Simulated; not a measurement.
# ThS (Immm): further runs

One crystal, ThS, is run at these levels: PBE; tasks: single point.

All numbers are computed with an electronic-structure code; they aren't measurements. Logs are shortened: lines on timing, memory, paths and dates and some standing lists are left out, and cuts for length are marked.

## 1. The cell of the first run

Symmetry: Immm, No. 71, orthorhombic system. Conventional cell: a = 3.998 Å, b = 4.038 Å, c = 5.682 Å, α = 90.00°, β = 90.00°, γ = 90.00°. Th (site symmetry mmm) is surrounded by 6 S at 2.84 Å. S (site symmetry mmm) is surrounded by 6 Th at 2.84 Å.

## 2. Single point, PBE (strained by +1 %)

Contents of input.yaml:

```yaml
crystal:
  lattice:
    - [0.014205, 2.841, 2.841]
    - [2.841, 0.014205, 2.841]
    - [2.855205, 2.855205, 0.0]
  atoms:
    - { symbol: Th, position: [0.0, 0.0, 0.0] }
    - { symbol: S, position: [0.5, 0.5, 0.5] }
hamiltonian:
  xc: pbe
  pseudopotentials: { kind: paw }
kpoints:
  mp_grid: { grid: [8, 8, 8] }
scf:
  occupations: { method: fermi_dirac, width: 0.05 }
output:
  forces: true
  stress: true
  eigenvalues: true
```

Potentials or basis: built-in PAW.

Started as:

```
> dft run input.yaml --threads 2 --pin off --max-ram 5632MiB --backend cpu --events-out ev --progress --plain --runs-dir out
```

Output:

```text
Warning: RAYON_NUM_THREADS=2 ignored (pool sized by the plan → 2); use --threads N
Engine: dft, aarch64-unknown-linux-gnu
Pseudopotentials: kind: paw
Pseudopotential: Th, paw, valence charge 12, recommended cutoff 420 eV (normal), Th.paw
Pseudopotential: S, paw, valence charge 6, recommended cutoff 420 eV (normal), S.paw
Functional definition: PBE
  parameter kappa = 0.804
  parameter beta = 0.06672455060314922
  exchange = pbe_x(kappa = kappa, mu = beta*pi^2/3)
  correlation = pbe_c(beta = beta)
Crystal: 2 atoms, lattice volume = 45.860 Å³
Basis set: ecut = 420 eV, 893 PW (Γ), exchange–correlation on 54×54×54 points (8 copies of the dense FFT grid, shifted against one another)
Bands: 13, of which v1, the nominal top of the filled ones, is band 9 counted from 1 (8 counted from 0)
Symmetry: 8 space group operations
Space group: Immm (ITA 71), of the structure as read, at distance tolerance 3.6e-5 Å
k-points: 95 of 512
Non-local potential: Th, projectors of the file, l = 0: 3, l = 1: 2, l = 2: 2, l = 3: 3
Non-local potential: S, projectors of the file, l = 0: 2, l = 1: 2, l = 2: 2
PAW form: soft (Blöchl's): semilocal exchange-correlation on the pseudo side does not see the compensation charge
PAW one-centre angular grid: Th, 590 points (default); XC on 64 Gauss nodes
PAW one-centre angular grid: S, 110 points (default); XC on 64 Gauss nodes
Initial density: superposition of atomic densities (neutral atoms: chi_scale 0, normalization atom), corrected by the library's trained network
Initial wavefunctions: pseudopotential atomic-orbital guess
Functional: x = pbe(κ = 0.804, μ = 0.2195149727645171), c = pbe(β = 0.06672455060314922)
SCF iter   1: F=—  HF=-14139.421426 eV  |F-HF|=—  |Δ(HF+E_count)|=         —  Δρ=2.38e-3  dr2=1.16e-3  ethr=1.77e-3  ⟨swp⟩=4.8  Hψ=6375  notcnv=0
preconditioner: auto → Kerker (q_TF=auto, 2.335 Å⁻¹)  [metal: Δε(μ)=0.010 eV  Ē_g=11.903 eV  σ=0.050 eV  W_gap=0.05  n_scr=14 (ndim 8)  ℏωp=21.9 eV  f_vac=0.000  D(μ)=2.11/eV (n_scr^D=14)]
SCF iter   2: F=—  HF=-14139.420732 eV  |F-HF|=—  |Δ(HF+E_count)|=   6.94e-4  Δρ=1.36e-3  dr2=3.17e-4  ethr=6.43e-6  ⟨swp⟩=2.2  Hψ=2684  notcnv=0
SCF iter   3: F=—  HF=-14139.421129 eV  |F-HF|=—  |Δ(HF+E_count)|=   3.98e-4  Δρ=2.41e-4  dr2=9.18e-6  ethr=1.76e-6  ⟨swp⟩=2.0  Hψ=1727  notcnv=0
SCF iter   4: F=—  HF=-14139.421175 eV  |F-HF|=—  |Δ(HF+E_count)|=   4.56e-5  Δρ=9.17e-5  dr2=1.66e-6  ethr=5.10e-8  ⟨swp⟩=2.5  Hψ=2005  notcnv=0
iter 5 did not close the SCF: its close was put off for the readings that it lacked (scf_convergence_deferred on its scf_iter line)
SCF iter   5: F=-14139.421176 eV  HF=-14139.421176 eV  |F-HF|=1.55e-8  |Δ(HF+E_count)|=   9.88e-7  Δρ=1.26e-5  dr2=4.02e-8  ethr=9.21e-9  ⟨swp⟩=2.9  Hψ=2017  notcnv=0
SCF iter   6: F=-14139.421176 eV  HF=-14139.421176 eV  |F-HF|=3.46e-11  |Δ(HF+E_count)|=   2.07e-8  Δρ=1.91e-6  dr2=1.58e-9  ethr=2.23e-10  ⟨swp⟩=2.3  Hψ=4678  notcnv=0
SCF 1 converged in 6 iterations: F = -14139.421176 eV  dr2 = 1.58e-9
SCF converged after 6 iterations
Free energy (F): -14139.421176 eV
Harris-Foulkes:  -14139.421176 eV  (|F-HF|=3.46e-11)
Internal energy: -14139.405177 eV  (E = F + TS)
E sigma→0 (E₀):  -14139.413176 eV
Entropy (-TS):   -0.015999 eV (-8.000 meV/atom)
Fermi energy:    15.149680 eV
--- Per-component energies (eV) ---
  E_band       = 24.139785
  E_kinetic    = 337.888146
  E_local      = -384.643046  (includes V_loc(G=0)·N_el)
  E_nonlocal   = 188.595248
  E_hartree    = 101.393054
  E_xc         = -487.772836
  E_vxc        = -267.634294  (∫ρ·V_xc dr)
  E_paw        = -12650.282321  (= ΣΔE_a)
  E_vpaw       = -52.852192  (= ΣTr[D̂ρ^β])
  E_aug_tail   = 0.000001  (compensation charges beyond the density's cutoff)
  E_ewald      = -1244.583424
  E_smearing   = -0.015999  (= −TS)
  E_closure    = -0.000000  (closes the sum)
  Σ components = -14139.421176   (vs F -14139.421176, Δ=0.00e0)
--- Forces (eV/Å), atoms counted from 1 ---
  atom   1  Th     0.00000000     0.00000000     0.00000000
  atom   2  S     -0.00000000     0.00000000     0.00000000
  max |Σ_I F_I| component: 1.58e-30 eV/Å
--- Stress (GPa, compression-positive) ---
        2.361278       0.009324       0.000000
        0.009324       2.361278      -0.000000
        0.000000      -0.000000       2.358399
  P = ⅓ Tr σ = 2.3603 GPa (23.603 kbar)
--- Band table (eV; the first three rows and the last of 95) ---
  k-point 0: bands = ["-24.6898", "-2.4353", "-2.4222", "-2.4083", "0.2274", "10.9824", "10.9940", "11.0072", "14.5575", "14.6162", "14.6802", "15.8460", "15.8467"]
  k-point 1: bands = ["-24.6806", "-2.8127", "-2.4383", "-2.4215", "0.6763", "10.4081", "10.6722", "10.6959", "14.4037", "14.8195", "14.8992", "16.2346", "16.2389"]
  k-point 2: bands = ["-24.6582", "-3.4736", "-2.4664", "-2.4529", "1.5131", "9.3370", "10.0698", "10.1045", "14.5004", "15.3855", "15.4559", "16.8194", "16.8302"]
  k-point 94: bands = ["-24.6050", "-3.4690", "-2.8630", "-2.8245", "0.4412", "11.2446", "11.2638", "11.3521", "12.2232", "16.7418", "16.7753", "17.0903", "17.1110"]
```

It took 1.5 s on 2 threads of Arm Neoverse V2, shared host; peak memory 0.35 GiB.

Results:

```yaml
Free_energy: -14139.4212 eV
Pressure: 2.4 GPa
Band_gap_on_the_k_mesh: none (metal or under the smearing width)
```

Levels at points of the mesh, in eV from the Fermi level:
```
             k point  band 6  band 7  band 8  band 9  band 10  band 11  band 12  band 13
  (0.00, 0.00, 0.00)   -4.17   -4.16   -4.14   -0.59    -0.53    -0.47     0.70     0.70
 (0.00, 0.00, -0.50)   -7.03   -5.72   -5.68    0.48     1.12     1.14     2.02     2.03
 (0.00, -0.50, 0.00)   -7.03   -5.76   -5.72    0.50     1.11     1.14     2.04     2.05
(0.00, -0.50, -0.50)   -3.90   -3.90   -3.80   -2.93     1.59     1.62     1.95     1.95
(-0.50, -0.50, 0.00)   -3.91   -3.89   -3.80   -2.93     1.59     1.63     1.94     1.96
```

Caveat: spin-orbit coupling is left out, which moves the levels of the heavy elements.

## 3. Single point, PBE (strained by +2 %)

Changes to input.yaml since step 2:

```diff
@@ -2,5 +2,5 @@
   lattice:
-    - [0.014205, 2.841, 2.841]
-    - [2.841, 0.014205, 2.841]
-    - [2.855205, 2.855205, 0.0]
+    - [0.02841, 2.841, 2.841]
+    - [2.841, 0.02841, 2.841]
+    - [2.86941, 2.86941, 0.0]
   atoms:
```

Potentials or basis: built-in PAW.

Started as:

```
> dft run input.yaml --threads 2 --pin off --max-ram 5632MiB --backend cpu --events-out ev --progress --plain --runs-dir out
```

Wall time 1.5 s (2 threads of Arm Neoverse V2, shared host); peak memory 0.36 GiB.

The run converged. Its results:

* Free energy: -14139.4211 eV
* Pressure: 2.4 GPa
* Band gap on the k mesh: none (metal or under the smearing width)

Levels at points of the mesh, in eV from the Fermi level:
```
             k point  band 6  band 7  band 8  band 9  band 10  band 11  band 12  band 13
  (0.00, 0.00, 0.00)   -4.18   -4.15   -4.13   -0.65    -0.54    -0.41     0.70     0.70
 (0.00, 0.00, -0.50)   -7.03   -5.72   -5.63    0.47     1.11     1.16     2.01     2.03
 (0.00, -0.50, 0.00)   -7.03   -5.80   -5.71    0.52     1.09     1.15     2.04     2.07
(0.00, -0.50, -0.50)   -3.91   -3.89   -3.79   -2.93     1.59     1.62     1.95     1.96
(-0.50, -0.50, 0.00)   -3.91   -3.87   -3.80   -2.93     1.59     1.63     1.93     1.97
```

Caveat: spin-orbit coupling is left out, which moves the levels of the heavy elements.
